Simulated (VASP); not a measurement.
# CsBr (Pm-3m) in VASP: further runs, part 2 of 2

VASP 6.6.1.

## 3. G0W0 quasiparticle levels, PBE

Contents of POSCAR:

```
CsBr
1.0
    4.3256222200      0.0000000000      0.0000000000
    0.0000000000      4.3256222200      0.0000000000
    0.0000000000      0.0000000000      4.3256222200
Cs Br
1 1
Direct
    0.0000000000      0.0000000000      0.0000000000
    0.5000000000      0.5000000000      0.5000000000
```

Contents of INCAR.step1:

```
PREC = Accurate
ENCUT = 500
EDIFF = 1E-8
ISMEAR = 0
SIGMA = 0.01
LREAL = F
LASPH = T
NELM = 100
ALGO = Normal
LWAVE = T
LCHARG = F
GGA = PE
```

Contents of INCAR.step2:

```
PREC = Accurate
ENCUT = 500
EDIFF = 1E-8
ISMEAR = 0
SIGMA = 0.01
LREAL = F
LASPH = T
NELM = 1
ALGO = Exact
LWAVE = T
LCHARG = F
GGA = PE
NBANDS = 345
LOPTICS = T
ISTART = 1
```

Contents of INCAR.step3:

```
PREC = Accurate
ENCUT = 500
EDIFF = 1E-8
ISMEAR = 0
SIGMA = 0.01
LREAL = F
LASPH = T
ALGO = EVGW0
LWAVE = F
LCHARG = F
GGA = PE
NELMGW = 1
NBANDS = 345
ENCUTGW = 150
NOMEGA = 64
PRECFOCK = Fast
ISTART = 1
NBANDSGW = 16
```

Contents of KPOINTS:

```
Automatic mesh
0
Gamma
  4 4 4
```

Potentials or basis: VASP PAW PBE potentials, release 64 (Cs_sv_GW, Br_GW).

Launch:

```bash
cat potpaw_PBE.64/Cs_sv_GW/POTCAR potpaw_PBE.64/Br_GW/POTCAR > POTCAR
cp INCAR.step1 INCAR
mpirun -np 1 vasp_std > vasp.out
cp INCAR.step2 INCAR
mpirun -np 1 vasp_std > vasp.out
cp INCAR.step3 INCAR
mpirun -np 1 vasp_std > vasp.out
```

OUTCAR:

```text
PREC = Accurate
   ENCUT = 500
   EDIFF = 1E-8
   ISMEAR = 0
   LREAL = F
   LASPH = T
   GGA = PE
   NELMGW = 1
   ENCUTGW = 150
   PRECFOCK = Fast
   ISTART = 1

 ion  position               nearest neighbor table
   1  0.000  0.000  0.000-
   2  0.500  0.500  0.500-

  LATTYP: Found a simple cubic cell.
 ALAT       =     4.3256222200

  Lattice vectors:

 A1 = (   4.3256222200,   0.0000000000,   0.0000000000)
 A2 = (   0.0000000000,   4.3256222200,   0.0000000000)
 A3 = (   0.0000000000,   0.0000000000,   4.3256222200)

Analysis of symmetry for initial positions (statically):
=====================================================================
 Subroutine PRICEL returns:
 Original cell was already a primitive cell.

 Routine SETGRP: Setting up the symmetry group for a
 simple cubic supercell.

 Subroutine GETGRP returns: Found 48 space group operations
 (whereof 48 operations were pure point group operations)
 out of a pool of 48 trial point group operations.

The static configuration has the point symmetry O_h .

Analysis of symmetry for dynamics (positions and initial velocities):
=====================================================================
 Subroutine PRICEL returns:
 Original cell was already a primitive cell.

 Routine SETGRP: Setting up the symmetry group for a
 simple cubic supercell.

 Subroutine GETGRP returns: Found 48 space group operations
 (whereof 48 operations were pure point group operations)
 out of a pool of 48 trial point group operations.

The dynamic configuration has the point symmetry O_h .

 Subroutine INISYM returns: Found 48 space group operations
 (whereof 48 operations are pure point group operations),
 and found     1 'primitive' translations

----------------------------------------------------------------------------------------

                                     Primitive cell

  volume of cell :      80.9368

  direct lattice vectors                    reciprocal lattice vectors
     4.325622220  0.000000000  0.000000000     0.231180614  0.000000000  0.000000000
     0.000000000  4.325622220  0.000000000     0.000000000  0.231180614  0.000000000
     0.000000000  0.000000000  4.325622220     0.000000000  0.000000000  0.231180614

  length of vectors
     4.325622220  4.325622220  4.325622220     0.231180614  0.231180614  0.231180614

  position of ions in fractional coordinates (direct lattice)
     0.000000000  0.000000000  0.000000000
     0.500000000  0.500000000  0.500000000

  ion indices of the primitive-cell ions
   primitive index   ion index
                 1           1
                 2           2

----------------------------------------------------------------------------------------

 KPOINTS: Automatic mesh

Automatic generation of k-mesh.
 Grid dimensions read from file:
 generate k-points for:    4    4    4

 Generating k-lattice:

  Cartesian coordinates                     Fractional coordinates (reciprocal lattice)
     0.057795153  0.000000000  0.000000000     0.250000000  0.000000000  0.000000000
     0.000000000  0.057795153  0.000000000     0.000000000  0.250000000  0.000000000
     0.000000000  0.000000000  0.057795153     0.000000000  0.000000000  0.250000000

  Length of vectors
     0.057795153  0.057795153  0.057795153

  Shift w.r.t. Gamma in fractional coordinates (k-lattice)
     0.000000000  0.000000000  0.000000000

 Subroutine IBZKPT returns following result:
 ===========================================

 Found     10 irreducible k-points:

 Following reciprocal coordinates:
            Coordinates               Weight
  0.000000  0.000000  0.000000      1.000000
  0.250000  0.000000  0.000000      6.000000
  0.500000  0.000000  0.000000      3.000000
  0.250000  0.250000  0.000000     12.000000
  0.500000  0.250000  0.000000     12.000000
  0.500000  0.500000  0.000000      3.000000
  0.250000  0.250000  0.250000      8.000000
  0.500000  0.250000  0.250000     12.000000
  0.500000  0.500000  0.250000      6.000000
  0.500000  0.500000  0.500000      1.000000
   k-points           NKPTS =     10   k-points in BZ     NKDIM =     64   number of bands    NBANDS=    345
   number of dos      NEDOS =    301   number of ions     NIONS =      2
   total plane-waves  NPLWV =  32768
   dimension x,y,z NGX =    32 NGY =   32 NGZ =   32
   dimension x,y,z NGXF=    64 NGYF=   64 NGZF=   64
   ions per type =               1   1
   NGX,Y,Z   is equivalent  to a cutoff of  12.30, 12.30, 12.30 a.u.
   NGXF,Y,Z  is equivalent  to a cutoff of  24.60, 24.60, 24.60 a.u.
 SYSTEM =  unknown system
   PREC   = accura    normal or accurate (medium, high low for compatibility)
   ISTART =      1    job   : 0-new  1-cont  2-samecut
   ICHARG =      0    charge: 1-file 2-atom 10-const
   ISPIN  =      1    spin polarized calculation?
   LNONCOLLINEAR =      F non collinear calculations
   LSORBIT =      F    spin-orbit coupling
   LASPH  =      T    aspherical Exc in radial PAW
   ENCUT  =  500.0 eV  36.75 Ry    6.06 a.u.   7.89  7.89  7.89*2*pi/ulx,y,z
   NELM   =     60;   NELMIN=  2; NELMDL=  0     # of ELM steps
   EDIFF  = 0.1E-07   stopping-criterion for ELM
   LREAL  =      F    real-space projection
   EDIFFG = 0.1E-06   stopping-criterion for IOM
   NSW    =      0    number of steps for IOM
   IBRION =     -1    ionic relax: 0-MD 1-quasi-New 2-CG
   NFREE  =      0    steps in history (QN), initial steepest desc. (CG)
   ISIF   =      0    stress and relaxation
   ISYM   =      3    0-nonsym 1-usesym 2-fastsym
   POTIM  = 0.5000    time-step for ionic-motion
   TEBEG  =    0.0;   TEEND  =   0.0 temperature during run
   PSTRESS=    0.0 pullay stress
   NELECT =      16.0000    total number of electrons
   NUPDOWN=      -1.0000    fix difference up-down
   EMIN   =  10.00;   EMAX   =-10.00  energy-range for DOS
   EFERMI =   0.00;   METHOD = LEGACY
   ISMEAR =     0;   SIGMA  =   0.01  broadening in eV -4-tet -1-fermi 0-gaus
   EFERMI_NEDOS =   21; number of points for ismear=-14 and -15
   IALGO  =     38    algorithm
   IMIX   =      4    mixing-type and parameters
     AMIX     =   0.40;   BMIX     =  1.00
     AMIX_MAG =   1.60;   BMIX_MAG =  1.00
  volume/ion in A,a.u.               =      40.47       273.09
  Fermi-wavevector in a.u.,A,eV,Ry     =   0.953673  1.802181 12.374397  0.909493
  Thomas-Fermi vector in A             =   2.082350
   LORBIT       =      0    0 simple, 1 ext, 2 COOP (PROOUT), +10 PAW based schemes
   GGA     = PE    functional components
   LHFCALC =     T    Hartree Fock is set to
   PRECFOCK=fast      Normal, Fast or Accurate (Low or Medium for compatibility)
   ENCUT4O =  -1.0   cutoff for four orbital integrals eV
   NKREDX  =     1    reduce k-point grid by
   NKREDY  =     1    reduce k-point grid by
   NKREDZ  =     1    reduce k-point grid by
   AEXX    =    1.0000 exact exchange contribution
   HFSCREEN=    0.0000 screening length (either q_TF or 0.3 A-1)
   HFSCREENC=   0.0000 screening length for correlation (either q_TF or 0.3 A-1)
   ENCUTFOCK=  -1.0 apply spherical cutoff to Coloumb kernel
   IVDW    =     0    specifies the selected vdW correction
   LEPSILON=     F    determine dielectric tensor
   LRPA    =     F    only Hartree local field effects (RPA)
   LRPAFORCE           =     F    calculate RPA forces
   ENCUTGW             = 150.0    cutoff for response function in eV
   ENCUTGWSOFT         = 120.0    soft cutoff for Coulomb kernel in GW response function in eV
   ENCUTLF             =  -1.0    cutoff for local field effects
   NELMGW              =     1    number of iterations in solving QP/BSE equation
   NELMHF              =     1    number of iterations in the inner HF iteration
   NKREDLFX            =     1    NKREDLFY  =   1   NKREDLFZ  =   1
 non-spin polarized calculation
 Gauss-broadening in eV      SIGMA  =   0.01
  energy-cutoff  :      500.00
  volume of cell :       80.94
 maximum number of plane-waves:      2103
 NGX is ok and might be reduce to    32
  NGX = 18; NGY = 18; NGZ = 18
   NGX = 15   NGY = 15   NGZ = 15
 maximum number of plane-waves:       356
 NGX is ok and might be reduce to    18

 QP shifts <psi_nk| G(iteration)W_0 |psi_nk>: iteration 1
 for sc-GW calculations column KS-energies equals QP-energies in previous step
 and V_xc(KS)=  KS-energies - (<T + V_ion + V_H > + <T+V_H+V_ion>^1  + <V_x>^1)

 k-point   1 :       0.0000    0.0000    0.0000
  band No.  KS-energies  QP-energies   sigma(KS)   V_xc(KS)     V^pw_x(r,r')   Z            occupation Imag(sigma)

      1     -19.4569     -20.4683     -15.7659     -14.2938     -22.7746       0.6870       2.0000       1.1210
      2     -11.9912     -13.1894     -15.7504     -13.9667     -22.1369       0.6718       2.0000       1.0910
      3      -6.0652      -8.2290     -15.6548     -12.9649     -17.4947       0.8044       2.0000       0.0313
      4      -6.0652      -8.2290     -15.6548     -12.9649     -17.4947       0.8044       2.0000       0.0313
      5      -6.0652      -8.2290     -15.6548     -12.9649     -17.4947       0.8044       2.0000       0.0313
      6       0.3347      -1.4102     -14.8098     -12.6008     -16.3985       0.7899       2.0000       0.0529
[... 8 lines left out ...]
     15      12.3500      13.2499      -7.2036      -8.3129      -3.3619       0.8113       0.0000      -0.1156
     16      12.3500      13.2499      -7.2036      -8.3129      -3.3619       0.8113       0.0000      -0.1156
[... 164 lines left out ...]
      1     -19.3290     -20.3483     -15.9107     -14.4366     -22.8408       0.6914       2.0000       1.0597
      2     -11.8235     -12.9664     -15.9048     -14.1536     -22.2384       0.6526       2.0000       1.0035
      3      -6.4431      -8.6412     -15.3179     -12.5733     -17.1937       0.8009       2.0000       0.0332
      4      -6.4431      -8.6412     -15.3179     -12.5733     -17.1937       0.8009       2.0000       0.0332
      5      -6.4431      -8.6412     -15.3179     -12.5733     -17.1937       0.8009       2.0000       0.0332
      6      -0.7697      -2.6236     -13.6175     -11.2401     -15.3930       0.7798       2.0000       0.0604
[... 8 lines left out ...]
     15      11.5602      13.0470      -8.5946     -10.4856      -4.5368       0.7863       0.0000      -0.1111
     16      11.5602      13.0470      -8.5946     -10.4856      -4.5368       0.7863       0.0000      -0.1111
```

Wall time 14 min (1 thread of Intel Xeon 6975P-C (Granite Rapids), shared host); peak memory 1.3 GiB.

What came out:

| Item | Value |
| --- | --- |
| Band gap on the k mesh, mean-field level | 4.41 eV, indirect (least direct gap 4.42 eV) |
| Quasiparticle gap | 6.73 eV |
| Least direct quasiparticle gap | 6.74 eV |

Caveat: bands, screening cutoff and mesh are small and nothing is extrapolated, so the quasiparticle values aren't converged; spin-orbit coupling is left out, which moves the levels of the heavy elements.
